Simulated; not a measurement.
**OsCl$_{4}$ in the program, relaxation**

The input file (plane waves):

```yaml
crystal:
  lattice:
    - [3.988229, 4.187917, 0.0]
    - [3.988229, -4.187917, 0.0]
    - [0.0, 0.0, -3.581308]
  atoms:
    - { symbol: Cl, position: [0.1894, 0.8106, 0.5] }
    - { symbol: Cl, position: [0.8106, 0.1894, 0.5] }
    - { symbol: Os, position: [0.0, 0.0, 0.0] }
    - { symbol: Cl, position: [0.2852, 0.2852, 0.0] }
    - { symbol: Cl, position: [0.7148, 0.7148, 0.0] }
  symmetry: { tolerance: 0.0003 }
kpoints:
  mp_grid: { grid: [3, 3, 5], shift: [0, 0, 0] }
magnetization:
  spin_polarized: false
scf:
  occupations: { method: cold, width: 0.15 }
hamiltonian:
  pseudopotentials: { kind: paw }
  xc: pbe
basis:
  ecutwfc: 420
  ecutrho_ratio: 8
output:
  forces: true
  stress: true
  eigenvalues: true
relax:
  max_steps: 40
  cell: {}
```

Run with:

```bash
dft run input.yaml --threads 1 --pin off --max-ram 2560MiB --backend cpu --events-out ev --progress --plain --runs-dir out
```

Origin of the cell: a database entry, scaled a little.

Output (shortened):

```
Pseudopotentials: kind: paw
Pseudopotential: Cl, paw, valence charge 7, recommended cutoff 420 eV (normal), Cl.paw
Pseudopotential: Os, paw, valence charge 16, recommended cutoff 420 eV (normal), Os.paw
Functional definition: PBE
  exchange = pbe_x(kappa = kappa, mu = beta*pi^2/3)
  correlation = pbe_c(beta = beta)
Crystal: 5 atoms, lattice volume = 119.633 Å³
Basis set: ecut = 420 eV, 2335 PW (Γ), exchange–correlation on 120×120×72 points (8 copies of the dense FFT grid, shifted against one another)
Bands: 27, of which v1, the nominal top of the filled ones, is band 22 counted from 1 (21 counted from 0)
Symmetry: 8 space group operations
Space group: Cmmm (ITA 65), of the structure as read, at distance tolerance 1.5e-3 Å
k-points: 12 of 45
[… 4 lines left out …]
Initial density: superposition of atomic densities (neutral atoms: chi_scale 0, normalization atom), corrected by the library's trained network
Functional: x = pbe(κ = 0.804, μ = 0.219515), c = pbe(β = 0.066725)
SCF iter   1: F=—  HF=-15704.188765 eV  Δρ=2.95e-3  dr2=5.13e-3
SCF iter   2: F=—  HF=-15704.191427 eV  S|Δr|=    0.00e0  Δρ=4.67e-3  dr2=1.28e-2
SCF iter   3: F=—  HF=-15704.189151 eV  S|Δr|=    0.00e0  Δρ=1.03e-3  dr2=7.24e-4
SCF iter   4: F=—  HF=-15704.189021 eV  S|Δr|=    0.00e0  Δρ=1.97e-4  dr2=7.43e-5
SCF iter   5: F=—  HF=-15704.189011 eV  S|Δr|=    0.00e0  Δρ=1.18e-4  dr2=2.89e-5
SCF iter   6: F=—  HF=-15704.189007 eV  S|Δr|=    0.00e0  Δρ=8.01e-5  dr2=1.26e-5
SCF iter   7: F=—  HF=-15704.189006 eV  S|Δr|=    0.00e0  Δρ=4.32e-5  dr2=6.02e-6
SCF iter   8: F=—  HF=-15704.189006 eV  S|Δr|=    0.00e0  Δρ=2.38e-5  dr2=1.48e-6
SCF iter   9: F=-15704.189005 eV  HF=-15704.189005 eV  S|Δr|=    0.00e0  Δρ=7.42e-6  dr2=7.95e-8
relax step   1: F+E_penalty+E_count = -15704.189005 eV  Δ(F+E_penalty+E_count) = +0.000e0 eV  max|allowed force component| = 3.622e-1 eV/Å  Δτ_max = 0.0000 Å  P = -0.117 GPa  Ω = 119.633 Å³ […]
relax step   2: F+E_penalty+E_count = -15704.222057 eV  Δ(F+E_penalty+E_count) = -3.305e-2 eV  max|allowed force component| = 2.177e-1 eV/Å  Δτ_max = 0.1024 Å  P = +0.743 GPa  Ω = 129.265 Å³ […]
relax step   3: F+E_penalty+E_count = -15704.234230 eV  Δ(F+E_penalty+E_count) = -1.217e-2 eV  max|allowed force component| = 2.066e-2 eV/Å  Δτ_max = 0.0162 Å  P = +0.144 GPa  Ω = 130.197 Å³ […]
relax step   4: F+E_penalty+E_count = -15704.236081 eV  Δ(F+E_penalty+E_count) = -1.851e-3 eV  max|allowed force component| = 8.967e-3 eV/Å  Δτ_max = 0.0203 Å  P = +0.055 GPa  Ω = 132.081 Å³ […]
relax step   5: F+E_penalty+E_count = -15704.236481 eV  Δ(F+E_penalty+E_count) = -4.000e-4 eV  max|allowed force component| = 7.941e-3 eV/Å  Δτ_max = 0.0160 Å  P = +0.014 GPa  Ω = 133.629 Å³ […]
relax step   6: F+E_penalty+E_count = -15704.236583 eV  Δ(F+E_penalty+E_count) = -1.020e-4 eV  max|allowed force component| = 2.408e-3 eV/Å  Δτ_max = 0.0085 Å  P = +0.007 GPa  Ω = 133.969 Å³ […]
relax step   7: F+E_penalty+E_count = -15704.236632 eV  Δ(F+E_penalty+E_count) = -4.915e-5 eV  max|allowed force component| = 8.721e-3 eV/Å  Δτ_max = 0.0112 Å  P = +0.001 GPa  Ω = 134.347 Å³ […]
relax step   8: F+E_penalty+E_count = -15704.236653 eV  Δ(F+E_penalty+E_count) = -2.067e-5 eV  max|allowed force component| = 6.690e-3 eV/Å  Δτ_max = 0.0043 Å  P = -0.003 GPa  Ω = 134.384 Å³ […]
relax step   9: F+E_penalty+E_count = -15704.236679 eV  Δ(F+E_penalty+E_count) = -2.669e-5 eV  max|allowed force component| = 1.062e-3 eV/Å  Δτ_max = 0.0039 Å  P = -0.003 GPa  Ω = 134.273 Å³ […]
relax step  10: F+E_penalty+E_count = -15704.238464 eV  Δ(F+E_penalty+E_count) = -1.784e-3 eV  max|allowed force component| = 9.365e-4 eV/Å  Δτ_max = 0.0000 Å  P = +0.016 GPa  Ω = 134.273 Å³  stress off target by 3.92e-2 GPa […]
SCF 10 converged in 9 iterations: F = -15704.238464 eV  dr2 = 3.44e-11
basis re-selected at this cell: Δ(F+E_penalty+E_count) = -1.784e-3 eV, ΔP = +0.020 GPa vs the last step (what re-selecting the basis moved, of the pressure what is left beyond the Pulay corre […]
SCF converged after 9 iterations
Stability not checked: this state was not tested for a lower state beside it, because cold or Methfessel-Paxton smearing, or corrected tetrahedra, fill the levels in a way that the test cannot read (fill_not_monotonic; […]
Free energy (F): -15704.238464 eV
Harris-Foulkes:  -15704.238464 eV  (|F-HF|=2.18e-11)
Internal energy: -15704.215462 eV  (E = F + TS)
E sigma→0 (E₀):  -15704.230797 eV
Entropy (-TS):   -0.023002 eV (-4.600 meV/atom)
Fermi energy:    3.741732 eV
--- Per-component energies (eV) ---
  E_band       = -498.420488
  E_kinetic    = 1203.208033
  E_local      = -4096.022760  (includes V_loc(G=0)·N_el)
  E_nonlocal   = 111.911030
  E_hartree    = 1622.518335
  E_xc         = -690.885640
  E_vxc        = -766.305149  (∫ρ·V_xc dr)
  E_paw        = -11648.338804  (= ΣΔE_a)
  E_vpaw       = -196.248199  (= ΣTr[D̂ρ^β])
  E_aug_tail   = -0.000013  (compensation charges beyond the density's cutoff)
  E_ewald      = -2206.605643
  E_smearing   = -0.023002  (= −TS)
  Σ components = -15704.238464   (vs F -15704.238464, Δ=0.00e0)
--- Forces (eV/Å), atoms counted from 1 ---
  atom   1  Cl     0.000000    -0.000022    -0.000000
  atom   2  Cl    -0.000000     0.000022     0.000000
  atom   3  Os    -0.000000     0.000000    -0.000000
  atom   4  Cl     0.000936     0.000000     0.000000
  atom   5  Cl    -0.000936     0.000000    -0.000000
  max |Σ_I F_I| component: 0.0 eV/Å
--- Stress (GPa, compression-positive) ---
        0.039156      -0.000000       0.000000
       -0.000000       0.014480       0.000000
        0.000000       0.000000      -0.004503
  P = ⅓ Tr σ = 0.0164 GPa (0.164 kbar)
--- Relaxed structure (9 steps of the walk, 9 accepted, 1 SCFs on fresh bases) ---
  F+E_penalty+E_count = -15704.238464 eV   max|allowed force component| = 9.365e-4 eV/Å   (the final SCF, on the basis selected at the relaxed cell)
  cell:  # Å, volume = 134.2725 Å³
    - [4.307813, 4.347828, 0.0]
    - [4.307813, -4.347828, 0.0]
    - [0.0, 0.0, -3.584495]
  atoms:
    - { symbol: Cl, position: [0.179313, 0.820687, 0.5] }
    - { symbol: Cl, position: [0.820687, 0.179313, 0.5] }
    - { symbol: Os, position: [1.522e-19, 1.522e-19, 0.0] }
    - { symbol: Cl, position: [0.264650, 0.264650, 0.0] }
    - { symbol: Cl, position: [0.735350, 0.735350, 0.0] }
```

Caveats: no moments, though an odd count or open d shells may carry them; no spin-orbit coupling, though heavy elements are present; the k mesh is coarse if the cell is a metal; the relaxation held the start's symmetry, so the end may be a saddle point.

Time: 41 s on 1 thread of Arm Neoverse V1 (shared host), peak memory 0.47 GiB, from the program's own first density.
